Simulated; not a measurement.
**TiS2: how the settings move a single-point run**

How sensitive is a single-point run of TiS2 to its settings? A reference run comes first, then one run with altered input.

Program: an electronic-structure code. Level of theory: reference: DFT, PBE, PAW with the program's default frozen-core files, scalar-relativistic. These are calculated values, not measurements.

## Step 1: Starting point

The structure is trigonal, space group P-3m1 (No. 164). The conventional cell has a = 3.414 Å, b = 3.414 Å, c = 6.575 Å, α = 90.00°, β = 90.00°, γ = 120.00°. Ti (site symmetry -3m) has 6 S at 2.43 Å as nearest neighbours. S (site symmetry 3m) has 3 Ti at 2.43 Å as nearest neighbours.

Coordinates:

```xyz
3
Lattice="3.4142 0.0000 0.0000 -1.7071 2.9567 0.0000 0.0000 0.0000 6.5752" Properties=species:S:1:pos:R:3 pbc="T T T"
Ti    0.0000    0.0000    0.0000
S     0.0000    1.9712    1.4198
S     1.7071    0.9856    5.1555
```

## Step 2: Baseline

input.yaml

```yaml
crystal:
  lattice:
    - [3.4141562554, 0.0, 0.0]
    - [-1.7070781277, 2.9567460497, 0.0]
    - [0.0, 0.0, 6.5752368534]
  atoms:
    - { symbol: Ti, position: [0.0, 0.0, 0.0] }
    - { symbol: S, position: [0.3333333333, 0.6666666667, 0.2159277691] }
    - { symbol: S, position: [0.6666666667, 0.3333333333, 0.7840722309] }
kpoints:
  mp_grid: { grid: [12, 12, 7] }
scf:
  occupations: { method: fermi_dirac, width: 0.05 }
hamiltonian:
  xc: pbe
  pseudopotentials: { kind: paw }
output:
  forces: true
  stress: true
  eigenvalues: true
  populations: true
```

Launch:

```bash
dft run input.yaml --threads 1 --pin off --max-ram 3072MiB --backend cpu --events-out ev --progress --plain --runs-dir out
```

## Step 3: Changing settings: symmetry.detect false, n_extra_bands 2, xc rpbe

input.yaml: that of step 2 with these lines changed.

```diff
@@ -9,2 +9,3 @@
     - { symbol: S, position: [0.6666666667, 0.3333333333, 0.7840722309] }
+  symmetry: { detect: false }
 kpoints:
@@ -13,4 +14,5 @@
   occupations: { method: fermi_dirac, width: 0.05 }
+  n_extra_bands: 2
 hamiltonian:
-  xc: pbe
+  xc: rpbe
   pseudopotentials: { kind: paw }
```

**Question.** What will these runs give? Wanted: for each run, ending; energy change; pressure; gap; force.

As calculated:

| run | ending | energy change | pressure (GPa) | gap (eV) | force (eV/Å) | cycles | time |
| --- | --- | --- | --- | --- | --- | --- | --- |
| reference | converged | - | 0.0 | 0.00 | 0.00 | 6 | 7.7 s |
| 1: symmetry.detect false, n_extra_bands 2, xc rpbe | converged | not comparable | 2.2 | 0.04 | 0.15 | 7 | 65 s |

Residual by cycle in the longest SCF loop of each run; runs are numbered as in the table. The quantity is the density residual dr2, in eV.

| cycle | reference | run 1 |
| --- | --- | --- |
| 1 | 0.0157 | 0.0397 |
| 2 | 0.152 | 0.0093 |
| 3 | 4.6e-4 | 4.6e-4 |
| 4 | 9.6e-6 | 3.6e-4 |
| 5 | 1.2e-6 | 1.8e-6 |
| 6 | 4.9e-8 | 1.0e-7 |
| 7 | - | 7.5e-9 |

**Reading.** Total energies don't compare across a change of functional; the pressure goes from 0.0 to 2.2 GPa, the mesh shows a spacing of 0.04 eV at the Fermi level, which on a coarse mesh need not be a gap and the largest force goes from 0.00 to 0.15 eV/Å. At this fixed cell a higher pressure means that this functional prefers a larger volume than the reference. Cost: 7 SCF cycles against 6, 65 s against 7.7 s. The reference leaves spin out although Ti can carry a moment, so its state need not be the lowest.

**Sources of the measured values.**

Spectroscopic ellipsometry on a bulk crystal at room temperature gives peaks in the in-plane ε₂ near 1.1, 1.5, 1.9 and 3.2 eV, attributed to optical transitions; the upper two may each contain two peaks [1]. They are to be compared with maxima in a calculated ε₂, not with a band gap. Electron–hole attraction shifts spectral weight below its position in an independent-particle calculation.

Powder X-ray diffraction on pristine commercial material gives a stacking period of about 5.69 Å from the 001 reflection [3]. With one layer per cell, this spacing equals c. Thermal expansion makes c at room temperature longer than the static value, by roughly a few hundredths of an ångström. TiS₂ is also known to take up excess titanium between its layers, which alters the spacing.

X-ray photoelectron spectroscopy on powder sintered at 660 °C and washed with carbon disulfide gives Ti 2p binding energies of 458.8 eV (2p3/2) and 464.6 eV (2p1/2), which the authors assign to Ti⁴⁺ [2]. The first is unusually high for the disulfide, where this line usually lies roughly 2 to 3 eV lower, and is close to the TiO₂ value. Surface oxidation is a likely cause, so both energies are doubtful as references for bulk TiS₂.

Sources

[1] "Near-infrared optical properties and proposed phase-change usefulness of transition metal disulfides" (2019, arXiv:1905.09740)
[2] "TiS2 as an Advanced Conversion Electrode for Sodium‐Ion Batteries with Ultra‐High Capacity and Long‐Cycle Life" (2018, doi:10.1002/advs.201801021)
[3] "Long-Term Stability of TiS2–Alkylamine Hybrid Materials" (2022, doi:10.3390/ma15238297)

Hardware for the timed runs behind this: one thread of Arm Neoverse V1. The hosts were shared with other jobs. The program was a development build.
